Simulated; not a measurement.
## TaCo3: band structure with r2SCAN

Crystal: TaCo3.

```
Ta Co
1.0
     3.67000    0.00000    0.00000
     0.00000    3.67000    0.00000
     0.00000    0.00000    3.67000
Ta Co
1 3
Direct
  0.00000 0.00000 0.00000
  0.50000 0.50000 0.00000
  0.50000 0.00000 0.50000
  0.00000 0.50000 0.50000
```

```json
{
 "Program": "unnamed code",
 "Task": "band structure",
 "Functional": "r2SCAN",
 "Potentials or basis": "all-electron LAPW, scalar-relativistic",
 "Cutoff": "283 eV (chosen from the basis error)",
 "Basis error allowed": "0.002 eV/atom",
 "k mesh": "7 × 7 × 7",
 "Occupations": "fermi-dirac, width 0.05 eV",
 "Spin": "collinear spin, ferromagnetic start",
 "Starting moments": "[0.0, 2.0, 2.0, 2.0] μB"
}
```

```yaml
Pressure: -9.4 GPa
Band_gap_along_the_path: none (metal or under the smearing width)
Net_moment: 1.82 μB per cell
Absolute_moment: 3.56 μB per cell
Site_moments: Ta -0.43; Co +0.85 μB
```

Levels at the corners of the path, in eV from the Fermi level:
Spin up:
| point | band 46 | band 47 | band 48 | band 49 | band 50 | band 51 |
| --- | --- | --- | --- | --- | --- | --- |
| Γ | -0.37 | -0.37 | 2.15 | 2.15 | 2.96 | 2.96 |
| X | -1.31 | -0.74 | -0.37 | 0.60 | 0.60 | 1.28 |
| M | -1.50 | -1.28 | -1.27 | 1.22 | 1.22 | 1.35 |
| Γ | -0.37 | -0.37 | 2.15 | 2.15 | 2.96 | 2.96 |
| R | -0.63 | -0.31 | 0.54 | 0.54 | 0.54 | 1.54 |
| X | -1.31 | -0.74 | -0.37 | 0.60 | 0.60 | 1.28 |
Spin down:
| point | band 42 | band 43 | band 44 | band 45 | band 46 | band 47 | band 48 | band 49 | band 50 | band 51 |
| --- | --- | --- | --- | --- | --- | --- | --- | --- | --- | --- |
| Γ | 0.08 | 0.08 | 1.07 | 1.40 | 1.40 | 1.40 | 2.60 | 2.60 | 2.60 | 2.92 |
| X | -0.78 | -0.71 | -0.33 | -0.33 | -0.27 | 0.41 | 1.08 | 1.08 | 1.40 | 2.22 |
| M | -1.62 | -1.62 | -0.66 | -0.61 | -0.61 | -0.31 | 0.37 | 1.79 | 1.79 | 2.40 |
| Γ | 0.08 | 0.08 | 1.07 | 1.40 | 1.40 | 1.40 | 2.60 | 2.60 | 2.60 | 2.92 |
| R | -1.01 | -1.01 | -0.57 | 0.05 | 0.05 | 0.05 | 1.16 | 1.16 | 1.16 | 2.48 |
| X | -0.78 | -0.71 | -0.33 | -0.33 | -0.27 | 0.41 | 1.08 | 1.08 | 1.40 | 2.22 |

Wall time 40 s on 4 threads of Arm Neoverse V2, with other jobs on the host, peak memory 0.84 GiB.

Caveat: spin-orbit coupling is left out, which moves the levels of the heavy elements.
